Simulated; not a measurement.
# ZrO2: random displacements, part 2 of 2

This session takes ZrO2 and sets out to compute energies and forces of randomly disturbed cells.

DFT PBE, scalar-relativistic, plane waves, PAW. Earlier steps stand in the parts before.

## 11. Variant: xc r2scan, occupations.width 0.3, ecutwfc left out

Contents of input.yaml:

```yaml
crystal:
  lattice:
    - [3.7629393501, 0.0818300315, -0.0214878273]
    - [0.0818300315, 3.6497459702, 0.053353628]
    - [-0.0309342015, 0.0768086905, 5.153764838]
  atoms:
    - { symbol: Zr, position: [-0.0136171151, 0.0139697532, 0.0112376852] }
    - { symbol: Zr, position: [0.4207648797, 0.4919279225, 0.4943058084] }
    - { symbol: O, position: [0.0178501907, 0.5180106977, 0.1871922548] }
    - { symbol: O, position: [0.0296492027, 0.4987706698, 0.7313395543] }
    - { symbol: O, position: [0.5319948019, 0.0049232201, 0.2913672361] }
    - { symbol: O, position: [0.5133580401, -0.0276022632, 0.7845574613] }
kpoints:
  mp_grid: { grid: [6, 6, 6] }
hamiltonian:
  xc: r2scan
scf:
  occupations: { method: gaussian, width: 0.3 }
output:
  forces: true
  eigenvalues: true
  stress: true
```

Launch:

```
> dft run input.yaml --threads 2 --pin off --max-ram 5120MiB --backend cpu --events-out ev --progress --plain --runs-dir out
```

The log of the run, shortened:

```text
Warning: RAYON_NUM_THREADS=2 ignored (pool sized by the plan → 2); use --threads N
[...]
Pseudopotentials: kind: paw
Pseudopotential: Zr, paw, valence charge 12, recommended cutoff 500 eV (meta_gga), Zr.paw
Pseudopotential: O, paw, valence charge 6, recommended cutoff 500 eV (meta_gga), O.paw
Functional definition: r2SCAN
[...]
Crystal: 6 atoms, lattice volume = 70.728 Å³
Basis set: ecut = 500 eV, 1805 PW (Γ), exchange–correlation on 120×108×160 points (64 copies of the dense FFT grid, shifted against one another)
Bands: 30, of which v1, the nominal top of the filled ones, is band 24 counted from 1 (23 counted from 0)
Symmetry: 1 space group operations
Space group: P1 (ITA 1), of the structure as read, at distance tolerance 4.1e-5 Å
k-points: 112 of 216 (time reversal used)
[...]
SCF iter   1: F=—  HF=-10675.086796 eV  |F-HF|=—  |Δ(HF+E_count)|=         —  Δρ=1.56e-2  dr2=2.14e-1  dr2_τ=3.69e-1  ethr=1.77e-3  ⟨swp⟩=5.0  Hψ=12854  notcnv=0
[...]
SCF iter   8: F=-10675.194915 eV  HF=-10675.194915 eV  |F-HF|=5.03e-8  |Δ(HF+E_count)|=   5.17e-8  Δρ=1.04e-5  dr2=8.02e-8  dr2_τ=4.40e-9  ethr=2.08e-10  ⟨swp⟩=9.0  Hψ=13143  notcnv=0
[...]
SCF converged after 8 iterations
Free energy (F): -10675.194915 eV
[...]
E sigma→0 (E₀):  -10675.194915 eV
Fermi energy:    12.376866 eV
[...]
--- Forces (eV/Å), atoms counted from 1 ---
  atom   1  Zr    -0.16359379     0.29173031    -2.44977683
  atom   2  Zr     2.00986883     0.24021861     1.00326644
  atom   3  O      0.62254106    -0.95240194     2.32563705
  atom   4  O     -1.44039647    -0.39377894    -1.44466736
  atom   5  O     -0.79619440     0.12794052     0.08720637
  atom   6  O     -0.23206488     0.68630385     0.47832016
[...]
--- Stress (GPa, compression-positive) ---
      -11.570762      -7.202598      -2.929873
       -7.202601      -4.809144      -1.588029
       -2.929873      -1.588029       3.333663
  P = ⅓ Tr σ = -4.3487 GPa (-43.487 kbar)
--- Band table (eV; the first three rows and the last of 112) ---
[...]
```

Wall time 6.4 s (2 threads of AMD EPYC 9R45 (Zen 5), shared host); peak memory 0.63 GiB.

```tsv
run	ending	energy change	pressure (GPa)	gap (eV)	force (eV/Å)	cycles	time
step 10	converged	-	-0.5	3.01	2.48	7	2.7 s
variant	converged	not comparable	-4.3	3.44	2.59	8	6.4 s
```

After a change of functional the difference of the totals has no physical meaning; the pressure goes from -0.5 to -4.3 GPa, the gap on the mesh goes from 3.01 to 3.44 eV and the largest force goes from 2.48 to 2.59 eV/Å. The smearing and cutoff changed too. Cost: 8 SCF cycles against 7, 6.4 s against 2.7 s.

## 12. Point rms move = 0.047 Å

Contents of input.yaml:

```yaml
crystal:
  lattice:
    - [3.5688738199, 0.0310153151, -0.0265451771]
    - [0.0310153151, 3.5853301065, -0.0138263444]
    - [-0.0382148388, -0.0199046147, 5.1517040161]
  atoms:
    - { symbol: Zr, position: [-0.0080671065, -0.0062750933, 0.0007424476] }
    - { symbol: Zr, position: [0.5033267542, 0.4948849232, 0.4946925843] }
    - { symbol: O, position: [0.0040379899, 0.5067652697, 0.2032874143] }
    - { symbol: O, position: [0.000840374, 0.5128951237, 0.6993507656] }
    - { symbol: O, position: [0.5111459399, -0.0044389915, 0.3079652898] }
    - { symbol: O, position: [0.4887160484, -0.0038312318, 0.7939614984] }
basis:
  ecutwfc: 420
kpoints:
  mp_grid: { grid: [6, 6, 6] }
hamiltonian:
  xc: pbe
scf:
  occupations: { method: gaussian, width: 0.05 }
output:
  forces: true
  stress: true
  eigenvalues: true
  write_density: true
  write_potential: true
  elf: true
  volumetric_format: npy
```

Launch:

```
> dft run input.yaml --threads 2 --pin off --max-ram 5120MiB --backend cpu --events-out ev --progress --plain --runs-dir out
```

The log of the run:

```text
Warning: RAYON_NUM_THREADS=2 ignored (pool sized by the plan → 2); use --threads N
[... 9 set-up lines as earlier in the session ...]
Crystal: 6 atoms, lattice volume = 65.910 Å³
Basis set: ecut = 420 eV, 1273 PW (Γ), exchange–correlation on 48×48×72 points (8 copies of the dense FFT grid, shifted against one another)
Bands: 30, of which v1, the nominal top of the filled ones, is band 24 counted from 1 (23 counted from 0)
[... 1 set-up line as earlier in the session ...]
Space group: P1 (ITA 1), of the structure as read, at distance tolerance 4.0e-5 Å
k-points: 112 of 216 (time reversal used)
[... 8 set-up lines as earlier in the session ...]
SCF iter   1: F=—  HF=-10647.654598 eV  |F-HF|=—  |Δ(HF+E_count)|=         —  Δρ=3.44e-3  dr2=1.89e-3  ethr=1.77e-3  ⟨swp⟩=5.1  Hψ=13881  notcnv=0
preconditioner: auto → Resta (q_TF=auto, 2.588 Å⁻¹)  ε∞=4.2  [insulator: Δε(μ)=3.977 eV  Ē_g=16.877 eV  σ=0.050 eV  W_gap=1.00  n_scr=20 (ndim 8)  ℏωp=30.3 eV  f_vac=0.017  D(μ)=0.00/eV (n_scr^D=0)  ε∞_Penn≈4.2]
SCF iter   2: F=—  HF=-10647.654510 eV  |F-HF|=—  |Δ(HF+E_count)|=   8.83e-5  Δρ=1.76e-3  dr2=4.89e-4  ethr=3.94e-6  ⟨swp⟩=2.6  Hψ=6239  notcnv=0
SCF iter   3: F=—  HF=-10647.654800 eV  |F-HF|=—  |Δ(HF+E_count)|=   2.90e-4  Δρ=5.29e-4  dr2=1.33e-4  ethr=1.02e-6  ⟨swp⟩=2.0  Hψ=4928  notcnv=0
SCF iter   4: F=—  HF=-10647.654781 eV  |F-HF|=—  |Δ(HF+E_count)|=   1.83e-5  Δρ=9.67e-5  dr2=2.70e-6  ethr=2.77e-7  ⟨swp⟩=2.0  Hψ=4837  notcnv=0
SCF iter   5: F=—  HF=-10647.654795 eV  |F-HF|=—  |Δ(HF+E_count)|=   1.33e-5  Δρ=3.34e-5  dr2=5.21e-7  ethr=5.63e-9  ⟨swp⟩=2.0  Hψ=5326  notcnv=0
SCF iter   6: F=-10647.654795 eV  HF=-10647.654795 eV  |F-HF|=4.15e-8  |Δ(HF+E_count)|=   2.18e-8  Δρ=1.37e-5  dr2=7.69e-8  ethr=2.08e-10  ⟨swp⟩=10.0  Hψ=23926  notcnv=0
SCF 1 converged in 6 iterations: F = -10647.654795 eV  dr2 = 7.69e-8
SCF converged after 6 iterations
Free energy (F): -10647.654795 eV
Harris-Foulkes:  -10647.654795 eV  (|F-HF|=4.15e-8)
Internal energy: -10647.654795 eV  (E = F + TS)
E sigma→0 (E₀):  -10647.654795 eV
Fermi energy:    13.657162 eV
--- Per-component energies (eV) ---
  E_band       = -124.334936
  E_kinetic    = 1380.263699
  E_local      = -2309.146066  (includes V_loc(G=0)·N_el)
  E_nonlocal   = 343.207886
  E_hartree    = 764.602668
  E_xc         = -625.038752
  E_vxc        = -767.168215  (∫ρ·V_xc dr)
  E_paw        = -6538.383808  (= ΣΔE_a)
  E_vpaw       = -300.704207  (= ΣTr[D̂ρ^β])
  E_aug_tail   = 0.010037  (compensation charges beyond the density's cutoff)
  E_ewald      = -3663.170459
  E_smearing   = -0.000000  (= −TS)
  E_closure    = -0.000000  (closes the sum)
  Σ components = -10647.654795   (vs F -10647.654795, Δ=0.00e0)
--- Forces (eV/Å), atoms counted from 1 ---
  atom   1  Zr     0.04927978     0.20032335    -0.55945299
  atom   2  Zr    -0.25725814     0.23513832     0.93591133
  atom   3  O     -0.00210669    -0.63665194    -0.22597804
  atom   4  O     -0.07546588    -0.34840338     0.23610080
  atom   5  O     -0.06837844     0.19424013    -1.09710943
  atom   6  O      0.35395703     0.35536084     0.71053570
  max |Σ_I F_I| component: 2.77e-5 eV/Å
--- Stress (GPa, compression-positive) ---
        8.365535      -2.826564       1.181287
       -2.826564      12.137559       0.244727
        1.181287       0.244727      10.985843
  P = ⅓ Tr σ = 10.4963 GPa (104.963 kbar)
--- Band table (eV; the first three rows and the last of 112) ---
  k-point 0: bands = ["-35.8323", "-35.6202", "-14.3996", "-13.8602", "-13.8253", "-13.6579", "-13.6220", "-13.5793", "-6.1092", "-4.8888", "-4.1043", "-3.8226", "6.4996", "6.7861", "6.9384", "7.0065", "9.0355", "9.1569", "10.0903", "10.3832", "10.9238", "11.2569", "11.4633", "11.5838", "15.6440", "16.1486", "16.9010", "16.9556", "18.3572", "18.6197"]
  k-point 1: bands = ["-35.8312", "-35.6214", "-14.3587", "-13.8530", "-13.8191", "-13.7113", "-13.6305", "-13.5865", "-5.9837", "-4.8341", "-4.2527", "-3.8911", "6.7230", "6.9790", "7.0522", "7.1267", "8.7128", "8.8208", "10.3812", "10.4932", "10.6457", "11.0381", "11.2899", "11.6040", "15.7150", "16.2575", "16.8438", "16.9412", "18.6865", "19.0068"]
  k-point 2: bands = ["-35.8290", "-35.6236", "-14.2463", "-13.8660", "-13.8245", "-13.8002", "-13.6491", "-13.6021", "-5.6428", "-4.7243", "-4.5927", "-4.0736", "7.2075", "7.3133", "7.4005", "7.7959", "8.1696", "8.2587", "9.5025", "10.0353", "10.7799", "10.9974", "11.3391", "11.6477", "15.9149", "16.4694", "16.6372", "17.0015", "19.4161", "19.7363"]
  k-point 111: bands = ["-35.7918", "-35.5864", "-14.2763", "-14.2499", "-14.1827", "-14.0882", "-13.8975", "-13.7361", "-4.4046", "-4.2515", "-4.2190", "-4.1280", "7.1322", "7.2924", "7.6087", "7.6428", "9.4932", "9.5999", "9.8033", "9.9414", "9.9530", "10.2065", "11.4972", "11.5499", "16.7788", "16.8151", "17.1334", "17.5043", "18.0810", "18.1495"]
```

Wall time 3.2 s (2 threads of AMD EPYC 9R45 (Zen 5), shared host); peak memory 0.49 GiB.

Density in a lattice plane of the grid's cell (edges 3.57 and 5.15 Å, at 0.495 of the third edge), which holds Zr and O.

Values in e/Å³, 12 rows by 8 columns:
```
0.24 0.18 0.08 0.04 0.03 0.04 0.08 0.17
1.37 0.74 0.20 0.07 0.05 0.07 0.19 0.70
5.96 2.89 0.50 0.14 0.11 0.14 0.48 2.73
6.79 3.41 0.68 0.57 0.97 0.63 0.70 3.39
2.04 1.13 0.77 2.55 3.89 2.75 0.88 1.18
0.32 0.29 0.99 3.84 2.71 3.90 1.10 0.31
0.26 0.25 0.68 3.06 4.02 3.12 0.71 0.24
1.52 0.89 0.42 0.78 1.28 0.78 0.38 0.79
6.23 3.15 0.55 0.17 0.14 0.16 0.48 2.77
6.70 3.30 0.52 0.10 0.05 0.10 0.47 3.02
1.88 0.96 0.24 0.06 0.03 0.06 0.23 0.93
0.29 0.21 0.09 0.04 0.02 0.04 0.09 0.21
```
Columns run along the first of these edges and rows up along the second, over one cell in 8 and 12 even steps from the bottom left corner. Atoms in the plane (fractional): Zr at (0.50, 0.49), O at (0.00, 0.20), O at (0.00, 0.70).

ELF in the same plane.

Ten even steps from ' ' (0.01) to '@' (0.83):
```
....                          ..
====--::..              ..::----
@@%%%%**--..          ..--++##%%
@@@@@@%%++::          ::++%%@@@@
**%%@@@@##::          ::**@@@@%%
--**@@@@**::....::....::**@@@@**
**%%@@%%==::==##%%##==::==%%@@%%
@@@@@@**--++%%@@@@@@%%++--**@@@@
%%%%**--==##@@**==**%%%%==--**%%
----....++@@%%--  ::%%@@++..::--
....  ..++@@@@**--**@@@@++..  ..
====::..--##@@@@%%@@@@%%--..::--
@@@@##==::--##%%@@@@##--..--##%%
@@@@@@%%==....------....--##@@@@
**##@@@@##--          ::**@@@@%%
--++%%@@%%==..      ..==##@@@@**
**##@@@@%%==..      ..==##@@@@%%
@@@@@@%%**--..      ..--**%%@@@@
%%%%##**==::          ::==**##%%
----::::..              ..::::--
```
Columns run along the first of these edges and rows up along the second, over one cell in 16 and 20 even steps from the bottom left corner. Atoms in the plane (fractional): Zr at (0.50, 0.49), O at (0.00, 0.20), O at (0.00, 0.70).

Both are smooth fields of the valence electrons: close to the nuclei they are not physical.

The highest ELF values outside the cores: 0.84 in the shell around O, 0.6 Å from O.

## 13. The scan collected

All points in order; energies are free energies above the reference cell:

```tsv
rms move (Å)	ΔE (meV/atom)	largest force (eV/Å)	shortest distance (Å)	pressure (GPa)	gap on the mesh (eV)
0.000	0.0	0.04	2.08	5.3	4.03
0.047	24.9	1.12	2.03	10.5	3.97
0.047	167.5	2.74	1.91	36.1	4.03
0.168	157.6	2.48	1.92	-0.5	3.01
0.273	666.5	9.74	1.69	47.3	3.90
0.352	603.4	7.54	1.94	16.9	1.45
```

## 14. Summary of results

This closing draws on all 2 parts.

| quantity | value |
| --- | --- |
| costliest cell | 666.5 meV/atom at an rms move of 0.273 Å |
| step 5, run with ecutwfc 30 (against step 4) | refused |
| step 9, run with mp_grid.shift [0.5, 0.5, 0.5], occupations.method fermi_dirac, occupations.width 0.15 (against step 8) | 0.0 meV/atom; the gap on the mesh goes from 4.03 to 4.36 eV |
| step 11, run with xc r2scan, occupations.width 0.3, ecutwfc left out (against step 10) | converged; the pressure goes from -0.5 to -4.3 GPa; the gap on the mesh goes from 3.01 to 3.44 eV |

In words: The cost runs from 24.9 to 666.5 meV/atom. Energy over the square of the rms move lies between 4.9 and 76.5 eV/Å² per atom; a harmonic solid under isotropic random moves would keep it roughly constant, while strain and close contacts change it. The gap on the mesh stays between 1.45 and 4.03 eV.
